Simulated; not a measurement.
# LaHg across functionals

```xyz
2
Lattice="3.8370 0.0000 0.0000 0.0000 3.8370 0.0000 0.0000 0.0000 3.8370" Properties=species:S:1:pos:R:3 pbc="T T T"
La    1.9185    1.9185    1.9185
Hg    0.0000    0.0000    0.0000
```

Atoms are numbered in the order listed.

The cell is COD entry 1523850, as deposited and not checked against the literature; nothing was relaxed.

Spin–orbit coupling is left out, though it moves levels of the heavy atoms by tenths of an eV or more.

One fixed cell is solved with several functionals by all-electron LAPW, scalar-relativistically. A positive pressure means that the functional wants a larger cell.

Sampling and basis: a Γ-centred 11×11×11 k mesh, Fermi–Dirac smearing of 0.08 eV, basis error target 1 meV/atom, no spin polarisation.

(1) One of the runs gave P (GPa) = 0.09, lowest level at Γ above −25 eV, from the valence-band top or, without a gap, the Fermi level (eV) = -16.43. Which setting was it?
A. LDA
B. PBE
C. r²SCAN
D. PBEsol

Answers

(1) D. The full set:
| setting | P (GPa) | lowest level at Γ above −25 eV, from the valence-band top or, without a gap, the Fermi level (eV) |
| --- | --- | --- |
| PBE | 3.53 | -16.50 |
| LDA | -1.88 | -16.44 |
| PBEsol | 0.09 | -16.43 |
| r²SCAN | 2.99 | -17.38 |

Time and hardware: 4 timed runs behind this (inputs of 2 atoms) took 11 to 15 s of wall time each, on one thread of Intel Xeon 6975P-C (Granite Rapids). Launch command: `dft run input.yaml --threads 1 --pin off --max-ram 2048MiB --backend cpu --events-out ev --progress --plain --runs-dir out`. The hosts were shared, so the times are rough. The program was a development build.
